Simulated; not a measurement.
The system is AlRh.

```
Rh Al
1.0
     2.97732    0.00000    0.00000
     0.00000    2.97732    0.00000
     0.00000    0.00000    2.97732
Rh Al
1 1
Direct
  0.50000 0.50000 0.50000
  0.00000 0.00000 0.00000
```

The cell comes from a database or a generator and needn't be the stable form of this composition.

| Quantity | Value |
| --- | --- |
| Program | unnamed code |
| Task | relaxation of cell and atoms |
| Functional | LDA |
| Potentials or basis | built-in PAW |
| Cutoff | 420 eV (not typed: the program's choice for these potentials) |
| k mesh | 9 × 9 × 9 |
| Occupations | fermi-dirac, width 0.05 eV |
| Spin | no spin polarisation |

At the start: volume 13.20 Å³/atom.

**Question.** How do energy, volume and symmetry change on relaxing?

**Answer.** It ends after 5 steps and the volume is 12.81 Å³/atom (-2.9 %); space group Pm-3m (No. 221, to 0.05 Å).

Step by step:
```csv
step,energy change (eV),largest force (eV/Å),volume (Å³)
1,0.0000,0.0000,26.39
2,-0.0151,0.0000,25.49
3,-0.0156,0.0000,25.64
4,-0.0156,0.0000,25.63
5,-0.0153,0.0000,25.63
```

Final structure:
```xyz
2
Lattice="2.9483 0.0000 0.0000 0.0000 2.9483 0.0000 0.0000 0.0000 2.9483" Properties=species:S:1:pos:R:3 pbc="T T T"
Rh    1.4742    1.4742    1.4742
Al    0.0000    0.0000    0.0000
```

Caveat: the plane-wave basis is chosen anew once the cell has moved, so the energies of steps on either side of that aren't comparable; the PAW data sets come from PBE, with cores solved anew for the run's functional, which leaves a small shift of forces and pressure.

The LDA cell relaxation behind this (2 atoms in its input) took 2.2 s of wall time on 2 threads of Arm Neoverse V2, with a peak memory of 0.28 GiB. Launch command: `dft run input.yaml --threads 2 --pin off --max-ram 5632MiB --backend cpu --events-out ev --progress --plain --runs-dir out`. The host was shared, so the time is rough. The program was a development build.
